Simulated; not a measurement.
Wanted: the native input for a run.

```
Task                : band structure
Functional          : LDA
Potentials or basis : all-electron LAPW, scalar-relativistic
Cutoff              : 257 eV (chosen from the basis error)
Basis error allowed : 0.002 eV/atom
k mesh              : 8 × 8 × 4
Occupations         : fermi-dirac, width 0.05 eV
Spin                : no spin polarisation
```

Crystal: CuCl.

```
CELL_PARAMETERS angstrom
3.91000 0.00000 0.00000
-1.95500 3.38616 0.00000
0.00000 0.00000 6.42000
ATOMIC_POSITIONS crystal
Cu 0.66667 0.33333 0.50000
Cu 0.33333 0.66667 0.00000
Cl 0.66667 0.33333 0.88500
Cl 0.33333 0.66667 0.38500
```

One way to write it, as run:

input.yaml

```yaml
crystal:
  lattice:
    - [3.91, 0.0, 0.0]
    - [-1.955, 3.3861593288, 0.0]
    - [0.0, 0.0, 6.42]
  atoms:
    - { symbol: Cu, position: [0.6666666667, 0.3333333333, 0.5] }
    - { symbol: Cu, position: [0.3333333333, 0.6666666667, 0.0] }
    - { symbol: Cl, position: [0.6666666667, 0.3333333333, 0.885] }
    - { symbol: Cl, position: [0.3333333333, 0.6666666667, 0.385] }
kpoints:
  mp_grid: { grid: [8, 8, 4] }
  band_path:
    path:
      - [0.0, 0.0, 0.0]
      - [0.5, 0.0, 0.0]
      - [0.3333333333, 0.3333333333, 0.0]
      - [0.0, 0.0, 0.0]
      - [0.0, 0.0, 0.5]
      - [0.5, 0.0, 0.5]
      - [0.3333333333, 0.3333333333, 0.5]
      - [0.0, 0.0, 0.5]
    npoints: 6
scf:
  occupations: { method: fermi_dirac, width: 0.05 }
hamiltonian:
  xc: lda
  pseudopotentials: { kind: all_electron, lapw: { basis_error: 0.002 } }
output:
  forces: true
  stress: true
  eigenvalues: true
```

Potentials or basis: all-electron LAPW, scalar-relativistic.

Launch:

```sh
$ dft run input.yaml --threads 2 --pin off --max-ram 6144MiB --backend cpu --events-out ev --progress --plain --runs-dir out
```

It gave:

| Item | Value |
| --- | --- |
| Pressure | -8.4 GPa |
| Largest force | 0.009 eV/Å |
| Band gap on the k mesh | 0.30 eV, direct |
| Band gap along the path | 0.30 eV, direct |

Run time: 28 s on 2 threads of Arm Neoverse V2 (shared host), peak memory 0.38 GiB.
